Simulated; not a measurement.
**LiInSi2O6: Coordination and ¹⁷O quadrupole coupling**

Cell: a computed structure from the Materials Project (it need not be an observed phase), taken as it stands.

```cif
data_LiInSi2O6
_symmetry_space_group_name_H-M 'C2/c'
_symmetry_Int_Tables_number 15
_cell_length_a 9.9677
_cell_length_b 9.2192
_cell_length_c 5.4519
_cell_angle_alpha 90.000
_cell_angle_beta 110.862
_cell_angle_gamma 90.000
loop_
_atom_site_label
_atom_site_type_symbol
_atom_site_symmetry_multiplicity
_atom_site_Wyckoff_symbol
_atom_site_fract_x
_atom_site_fract_y
_atom_site_fract_z
Li Li 4 e 0.5000 0.2574 0.7500
In In 4 e 0.5000 0.6098 0.7500
Si Si 8 f 0.3010 0.9155 0.7807
O9 O 8 f 0.6483 0.9828 0.9530
O13 O 8 f 0.1223 0.0834 0.1640
O14 O 8 f 0.6264 0.2416 0.1312
```

One atom of each set is listed; the run and its k-mesh use a cell of 20 atoms with edges of 6.79, 6.79, 5.45 Å.

Computed with an electronic-structure code: DFT, PBE, plane waves and PAW, scalar-relativistic, 420 eV cutoff, Γ-centred 4×4×5 k-points, Fermi–Dirac smearing 0.02 eV.

Q(¹⁷O) = -25.58 mb.

Problem. Rank these O sites by |C_Q|, smallest first.
A. O9: 2 Si at 1.65 Å, angle 144°; also 1 Li at 2.94 Å
B. O13: 1 Si at 1.67 Å, 1 Li at 2.07 Å, 2 In at 2.16–2.30 Å
C. O14: 1 Si at 1.61 Å, 1 Li at 2.02 Å, 1 In at 2.11 Å

Solution. B (3.59 MHz, η = 0.80), C (4.74 MHz, η = 0.30), A (5.98 MHz, η = 0.09).

At O9 V_zz runs parallel to the line that joins its two neighbours (within 4°). Like point charges on the first shell alone (each adding as 1/d³) would give the same order, so the shape of the shell goes a long way to explain it.

Without spin–orbit coupling (the program notes it for In) the gradients can shift by some per cent, and by up to a factor of two, as the program warns.

Time and hardware: the run behind this (20 atoms in its input) took 61 s of wall time on one thread of Arm Neoverse V1. The command was `dft run input.yaml --threads 1 --pin off --max-ram 2560MiB --backend cpu --events-out ev --progress --plain --runs-dir out`. The host was shared, so the time is rough. The program was a development build.
